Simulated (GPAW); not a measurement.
A run of GPAW 26.7.0 is set up as follows.

The input run.py:

```python
from ase.dft.bandgap import bandgap
from ase.io import write
from ase.spacegroup import crystal
from ase.units import GPa
from gpaw import GPAW, PW, setup_paths

setup_paths.insert(0, '.')

# K 8c
# Al 4a
# Li 4b
# H 24e
atoms = crystal(['K', 'Al', 'Li', 'H'],
                basis=[[0.25, 0.75, 0.75],
                       [0.0, 0.0, 0.0],
                       [0.5, 0.0, 0.0],
                       [0.0, 0.0, 0.77210736]],
                spacegroup=225, setting=1,  # Fm-3m
                cellpar=[7.76069906, 7.76069906, 7.76069906, 90.0, 90.0, 90.0],
                primitive_cell=True)

calc = GPAW(mode=PW(800),
            xc='AM05',
            kpts={'size': (5, 5, 5), 'gamma': True},
            occupations={'name': 'fermi-dirac', 'width': 0.05},
            nbands=32,
            convergence={'density': 1e-05, 'energy': 1e-05},
            maxiter=150,
            txt='gpaw.txt')
atoms.calc = calc
energy = atoms.get_potential_energy()
forces = atoms.get_forces()
stress = atoms.get_stress()
calc.write('gs.gpw')
write('result.traj', atoms)
print(f'Energy: {energy:.6f} eV')
print('Forces (eV/A):')
print(forces.round(4))
print('Stress (GPa):', (stress / GPa).round(3))
print('Fermi level:', round(calc.get_fermi_level(), 4), 'eV')
print(f'Gap: {bandgap(calc)[0]:.4f} eV, direct: {bandgap(calc, direct=True)[0]:.4f} eV')

path = atoms.cell.bandpath('GXWKGLUWLK,UX', npoints=60, eps=1e-4)
bs_calc = calc.fixed_density(kpts=path, symmetry='off', nbands=53,
                             convergence={'bands': 'CBM+6.0', 'eigenstates': 1e-6}, txt='bands.txt')
bs = bs_calc.band_structure()
bs.write('bs.json')
print(f'Gap on the path: {bandgap(bs_calc)[0]:.4f} eV')
```

Potentials or basis: PAW data sets generated in the run's folder for this functional, pw.

Command:

```console
$ gpaw-setup -f AM05 Al H K Li
$ OMP_NUM_THREADS=1 python run.py
```

(1) What does it give for the largest force?

(2) Predict the band gap along the path.

(3) Predict the band gap on the k mesh.

## Answers

(1) 0.158 eV/Å.

(2) 2.35 eV, indirect (least direct gap 2.89 eV).

(3) 2.41 eV, indirect (least direct gap 2.89 eV).

Timing: the AM05 band structure behind this (10 atoms in its input) took 2.6 min on one thread of AMD EPYC 7B13 (Zen 3). The host was shared, so the time is rough.
